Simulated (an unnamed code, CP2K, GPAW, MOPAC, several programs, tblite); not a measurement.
# CdSiP2 from cheap methods to r2SCAN

How much accuracy does each second buy? CdSiP2 is computed with 10 methods of unlike cost, up to r2SCAN.

Method: no spin polarisation, static lattice; gaps from single points on the cell relaxed beforehand with r²SCAN, in MOPAC, tblite, CP2K, the unnamed code, GPAW (versions at each run).

4 further runs of the same task are left out: 4 set aside as unsound or not needed.

## 1. The structure to begin with

The structure is tetragonal, space group I-42d (No. 122). Conventional cell: a = 5.694 Å, b = 5.694 Å, c = 10.484 Å, α = 90.00°, β = 90.00°, γ = 90.00°. Cd (site symmetry -4) is surrounded by 4 P at 2.57 Å. Si (site symmetry -4) is surrounded by 4 P at 2.26 Å. Around P (site symmetry 2) lie 2 Si at 2.26 Å and 2 Cd at 2.57 Å.

Coordinates:

```
CELL_PARAMETERS angstrom
-2.84686 2.84686 5.24206
2.84686 -2.84686 5.24206
2.84686 2.84686 -5.24206
ATOMIC_POSITIONS crystal
Cd 0.75000 0.25000 0.50000
Cd 0.00000 0.00000 0.00000
Si 0.50000 0.50000 0.00000
Si 0.25000 0.75000 0.50000
P 0.87500 0.82884 0.45384
P 0.17116 0.62500 0.04616
P 0.37500 0.42116 0.54616
P 0.57884 0.12500 0.95384
```

The structure type (database structure) is imposed and need not be the compound's stable one.

**Question.** The methods are PM6, PM7, GFN1-xTB (tblite), GFN2-xTB (tblite), PBE/DZVP, PBE/SZV, coarse PBE, GLLB-SC, PBE, r2SCAN. What gap does r2SCAN give on this cell, and which other methods (full PBE left aside) come nearest to r2SCAN and farthest in gap, volume and bulk modulus?

| quantity | value |
| --- | --- |
| r2SCAN | gap 1.61 eV, 21.24 Å³/atom, B₀ 84 GPa |
| gap: nearest and farthest of the other methods | PBE/DZVP, coarse PBE (about 0.21 eV off); GFN1-xTB (tblite) (+0.79 eV) |
| volume: nearest and farthest of the other methods | PBE/DZVP (+2.6 %), GFN2-xTB (tblite) (+4.7 %) |
| bulk modulus: nearest and farthest of the other methods | GFN1-xTB (tblite) (-9 %), GFN2-xTB (tblite) (-28 %) |

In words: For the gap (full PBE left aside), PBE/DZVP, coarse PBE tie for nearest to r2SCAN; GFN1-xTB (tblite) is farthest. Among the 3 methods compared for the volume (full PBE left aside), PBE/DZVP is nearest to r2SCAN and GFN2-xTB (tblite) farthest. Among the 3 methods compared for the bulk modulus (full PBE left aside), GFN1-xTB (tblite) is nearest to r2SCAN and GFN2-xTB (tblite) farthest. A minimal basis or a coarse cutoff and mesh shifts results by its own error, so closeness to r2SCAN can be chance. Cluster runs see only the k-points that fold onto the zone centre, so their gaps can miss the band edges. GLLB-SC is compared with its derivative discontinuity added. PM7, PM6 ended in an unphysical state and are left out of the comparison. No volume is given for PBE/SZV, coarse PBE, which can hide a larger miss. CPU times: 3.5 s (coarse PBE); r2SCAN, 56 s. r2SCAN is a yardstick, not the truth: it usually gives gaps below the measured ones. Measured gap of CdSiP2: 2.15 eV (quoted in “Uncovering a Vital Band Gap Mechanism of Pnictides”, 2022, pmc:9109059). This calculation gives 1.61 eV (-0.54 eV). That value is r2SCAN's. Of all methods here PBE/SZV lies nearest to the measured gap (1.98 eV), which may be luck in a method this rough.

Hardware for the timed runs behind this: 1 to 2 threads of Arm Neoverse V1. The hosts were shared with other jobs. The unnamed code was a development build.
